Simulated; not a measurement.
Crystal: YCrO4.

```xyz
12
Lattice="-3.5560 3.5560 3.1255 3.5560 -3.5560 3.1255 3.5560 3.5560 -3.1255" Properties=species:S:1:pos:R:3 pbc="T T T"
Y     0.0000    3.5560    1.5628
Y     0.0000    0.0000    0.0000
Cr    3.5560    0.0000    1.5628
Cr    0.0000    0.0000    3.1255
O     1.2944    0.0000    4.1757
O     3.5560    1.2944    2.6129
O     2.2616    3.5560    1.0502
O     3.5560   -1.2944    2.6129
O     4.8504    0.0000    0.5126
O     3.5560    2.2616   -1.0502
O     2.2616    0.0000    0.5126
O     0.0000    1.2944    2.0753
```

Program: an electronic-structure code. Alike in all runs: potentials or basis all-electron LAPW, scalar-relativistic; spin collinear, ferromagnetic start; cell as given; k mesh 6 × 6 × 6; smearing fermi-dirac 0.05 eV.

Order these runs on this cell by their pressure, lowest first.
A. level LDA; cutoff (eV) 542; basis error allowed 0.002 eV/atom
B. level r2SCAN; cutoff (eV) 542; basis error allowed 0.002 eV/atom
C. level PBE; cutoff (eV) 585; basis error allowed 0.001 eV/atom
D. level PBEsol; cutoff (eV) 542; basis error allowed 0.002 eV/atom

A (-3.6 GPa), D (1.1 GPa), B (2.9 GPa), C (6.4 GPa).

Caveats: only a ferromagnetic start was run, and an antiferromagnetic order may lie lower in energy.

Wall-clock times with 12 atoms in the input: PBE single point, 83 s; PBEsol band structure, 2.1 min; LDA band structure, 2.2 min; r2SCAN band structure, 11 min. They ran on 8 threads of Intel Xeon 6975P-C (Granite Rapids) or Intel Xeon Platinum 8488C (Sapphire Rapids). The times give a sense of scale, and aren't a controlled comparison. The hosts were shared, and the program was a development build.
